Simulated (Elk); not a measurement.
## Core levels of GaFe3

```yaml
crystal:
  lattice:
    - [3.63803, 0.00000, 0.00000]
    - [0.00000, 3.63803, 0.00000]
    - [0.00000, 0.00000, 3.63803]
  atoms:
    - { symbol: Ga, position: [0.00000, 0.00000, 0.00000] }
    - { symbol: Fe, position: [0.00000, 0.50000, 0.50000] }
    - { symbol: Fe, position: [0.50000, 0.50000, 0.00000] }
    - { symbol: Fe, position: [0.50000, 0.00000, 0.50000] }
```

Atoms are numbered in the order listed.

The conventional cell has a = 3.638 Å, b = 3.638 Å, c = 3.638 Å, α = 90.00°, β = 90.00°, γ = 90.00°. Ga (atom 1) is surrounded by 12 Fe at 2.57 Å. Fe (atom 2) has 4 Ga at 2.57 Å and 8 Fe at 2.57 Å as nearest neighbours.

The cell is the one relaxed in the Materials Project (mp-19870), not relaxed further here; entries there can be hypothetical.

Runs of this kind can end on a higher state of the open shell or of the magnetic order, so this needn't be the ground state of the method.

Level of theory: DFT, PBE, all-electron APW+lo, Dirac cores, scalar-relativistic bands (Elk 11.2.3 with local patches).

Numerical set-up: a Γ-centred 9×9×9 k mesh, Fermi–Dirac smearing of 0.0544 eV, R·Kmax = 8 on the mean sphere radius, lmax = 10, spin-polarised from start moments Fe2 up, Fe3 up, Fe4 up, ending with a cell moment of 6.92 μB; no run of a second program bears this one out, and levels, gaps and moments can depend on Elk's basis and start.

Levels are Kohn–Sham eigenvalues in eV below the Fermi level. Cores are solved by the Dirac equation on point nuclei, without Breit or QED terms; the bands are scalar-relativistic. These are initial-state values: measured binding energies are usually larger (except deep s levels of the heaviest atoms), while splittings and shifts carry over better.

Ga1 (sphere radius 2.23 bohr, 29.51 e inside): 1s 10222.2, 2s 1257.04, 2p1/2 1112.17, 2p3/2 1084.52, 3s 143.32, 3p1/2 96.51, 3p3/2 92.88
Fe2 (sphere radius 2.23 bohr, 24.70 e inside): 1s 6990.5, 2s 812.43, 2p1/2 699.54, 2p3/2 687.05

Task: What are the spin–orbit splittings of the core shells of Fe2?

Result: 2p 12.5 eV.

The Elk run behind this (4 atoms in its input) took 9.4 min on one thread (processor not recorded).
